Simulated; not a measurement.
Crystal: YN.

```
CELL_PARAMETERS angstrom
0.00000 2.43850 2.43850
2.43850 0.00000 2.43850
2.43850 2.43850 0.00000
ATOMIC_POSITIONS crystal
Y 0.00000 0.00000 0.00000
N 0.50000 0.50000 0.50000
```

Base run:

* Program: an electronic-structure code
* Functional: r2SCAN
* Potentials or basis: all-electron LAPW, scalar-relativistic
* Cutoff: 246 eV
* Density cutoff: 982 eV
* Basis error allowed: 0.001 eV/atom
* k mesh: 9 × 9 × 9
* Occupations: fermi-dirac, width 0.05 eV
* Spin: no spin polarisation

Its results: band gap on the k mesh 0.62 eV, indirect (least direct gap 1.03 eV); pressure 2.0 GPa.

The run is repeated on the same cell with these changes: functional from r2SCAN to PBEsol. What comes out?

Band gap on the k mesh 0.16 eV, indirect (least direct gap 0.56 eV); pressure -2.1 GPa.

r2SCAN gives the wider gap, since meta-GGAs in the generalised Kohn-Sham scheme recover part of the derivative discontinuity.

A k mesh can miss the band edges.

Not every run made on this cell is shown here.

Wall times with 2 atoms in the input: PBEsol band structure, 11 s; r2SCAN band structure, 13 s. They ran on one thread of AMD EPYC 7R43 (Zen 3). This isn't a like-for-like benchmark. The hosts were shared with other jobs. The program was a development build.
